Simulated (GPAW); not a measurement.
Runs of GPAW 26.7.0 on SnSe2. It takes space group P-3m1 (No. 164, trigonal). The conventional cell has a = 3.811 Å, b = 3.811 Å, c = 6.136 Å, α = 90.00°, β = 90.00°, γ = 120.00°. Sn (site symmetry -3m) has 6 Se at 2.68 Å as nearest neighbours. Se (site symmetry 3m) has 3 Sn at 2.68 Å as nearest neighbours. 

| task | level | potentials or basis | spin | cell | k mesh | cutoff (eV) | eigensolver | maxiter | band path | band points | spin axis theta (degrees) | mesh quality | gap on the mesh (eV) | pressure (GPa) | largest force (eV/Å) |
| --- | --- | --- | --- | --- | --- | --- | --- | --- | --- | --- | --- | --- | --- | --- | --- |
| band structure | BLYP | PAW data sets generated in the run's folder for this functional, pw | SOC, no magnetisation | as given | 6 × 6 × 3 | 600 | davidson | 150 | GMKGALHA,LM,KH | 60 | 0 | not flagged | (c) | 9.4 | (b) |
| relaxation of cell and atoms | AM05 | PAW data sets generated in the run's folder for this functional, pw | off | relaxed | 6 × 6 × 3 | 600 | - | 150 | - | - | - | not flagged | 0.83 | 0.0 | 0.01 |
| band structure | OLYP | PAW data sets generated in the run's folder for this functional, pw | SOC, no magnetisation | as given | 6 × 6 × 3 | 600 | davidson | 150 | GMKGALHA,LM,KH | 100 | 54.7 | not flagged | 0.93 | 6.1 | (a) |
| single point | PBE0 | GPAW PAW data sets (gpaw-data 1.2.1), pw | off | as given | 4 × 4 × 2 | 450 | - | 60 | - | - | - | coarse | 2.29 | - | 0.24 |

Alike in all rows: smearing fermi-dirac 0.05 eV.

Question: Estimate the missing entries.

Answer: (a) 0.40; (b) 0.99; (c) 0.72.

Caveats: some runs use coarse meshes; this functional lacks dispersion, which binds the layers, so the pressure and a relaxed spacing across them are unreliable (some runs); spin-orbit coupling was added after a scalar SCF, so levels and gaps hold it while energy, forces, pressure and moments don't (some runs); this program's spin-orbit splittings come out too wide for heavy elements (some runs); spin-orbit coupling is left out, which moves the levels of the heavy elements (some runs); the real-space grid changes only in steps as the cell moves (some runs); an odd mesh through Γ misses points on the zone boundary, where band edges often lie (some runs).

A k mesh can miss the band edges, and rows without SOC leave out spin-orbit coupling on Se, Sn.

Runs at the PBE level aren't shown here.

Wall times with 3 atoms in the input: BLYP band structure, 54 s; OLYP band structure, 77 s; AM05 cell relaxation, 7.8 min; PBE0 single point, 21 min. They ran on one thread of Intel Xeon Platinum 8488C (Sapphire Rapids). This isn't a like-for-like benchmark. The hosts were shared with other jobs, which can slow a run.
